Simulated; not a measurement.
**Electric field gradients in Sb₂WO₆**

The cell is a computed structure from the Materials Project (it need not be an observed phase), atoms as given.

Space group P2_1 (No. 4); a = 5.5575, b = 4.9745, c = 9.2543 Å, β = 96.47°.

```
site  Wyckoff  site symmetry       x       y       z
 Sb1       2a              1  0.6113  0.9493  0.1681
 Sb2       2a              1  0.1132  0.5497  0.1665
   W       2a              1  0.7560  0.5374  0.5086
  O7       2a              1  0.4653  0.2795  0.4420
  O8       2a              1  0.9650  0.2254  0.4406
 O11       2a              1  0.7638  0.3496  0.6872
 O12       2a              1  0.7326  0.6425  0.3112
 O15       2a              1  0.3876  0.6862  0.0605
 O16       2a              1  0.8900  0.8194  0.0644
```

One atom of each set is listed.

Method: Kohn–Sham DFT, r2SCAN, plane waves and PAW, scalar-relativistic, 500 eV cutoff, Γ-centred 5×5×3 k-points, Fermi–Dirac smearing 0.02 eV.

Conventions: |V_zz| ≥ |V_yy| ≥ |V_xx|, η = (V_xx − V_yy)/V_zz, C_Q = eQV_zz/h.

Sb-123: I = 7/2, Q = -692.0 mb; ¹⁷O: I = 5/2, Q = -25.58 mb. Q values from Pyykkö, Mol. Phys. 116, 1328 (2018).

```
site  atoms                                                     first shell  V_xx, V_yy, V_zz (10²¹ V/m²)     η  C_Q (MHz)
 Sb1      2                     3 O at 1.99–2.08 Å; also 2 O at 2.42–2.65 Å            11.73, 24.7, -36.4  0.36        610
 Sb2      2                     3 O at 1.99–2.08 Å; also 2 O at 2.42–2.67 Å            12.79, 25.0, -37.8  0.32        632
   W      2                                              6 O at 1.82–2.10 Å             1.72, 21.5, -23.3  0.85          –
  O7      2        2 W at 1.82–2.10 Å, angle 148°; also 2 Sb at 3.20–3.32 Å            -0.77, -2.14, 2.91  0.47      -1.80
  O8      2        2 W at 1.83–2.08 Å, angle 142°; also 2 Sb at 3.19–3.32 Å            -1.17, -2.37, 3.54  0.34      -2.19
 O11      2  1 W at 1.89 Å, 1 Sb at 2.08 Å, angle 154°; also 1 Sb at 2.65 Å            -1.05, -3.88, 4.93  0.58      -3.05
 O12      2  1 W at 1.89 Å, 1 Sb at 2.08 Å, angle 143°; also 1 Sb at 2.67 Å            -2.02, -4.40, 6.43  0.37      -3.97
 O15      2            2 Sb at 1.99–2.02 Å, angle 116°; also 1 Sb at 2.42 Å             1.26, 7.35, -8.61  0.71       5.33
 O16      2            2 Sb at 1.99–2.02 Å, angle 117°; also 1 Sb at 2.42 Å             0.92, 7.60, -8.52  0.78       5.27
```

At O7 and O8 V_zz runs parallel to the line that joins its two neighbours (within 6°) in each case. At O11 and O12 V_zz points along the longer of its two bonds, to Sb (within 7°) in each case. At O15 V_zz stands upright on the plane of its two bonds (within 4°).

W has no stable isotope with a ground-state quadrupole moment in the table, so no C_Q is given.

The largest force is 0.4 eV/Å, so the atoms aren't at the calculated equilibrium and relaxing them would move these values. Without spin–orbit coupling the gradients at and beside W can be off by some per cent, at some sites by more. With these PAW files V_zz is typically within 2 to 3 % of all-electron values, but misses above 10 % occur on Sb.

Hardware: 1 thread of Arm Neoverse V1 (aarch64; 8 cores open to the job, memory cap 2.5 GiB, no GPU), a shared host with a load of 0.6 a core. Wall time 4.1 min, CPU time 4.1 min, peak memory 1.2 GiB.
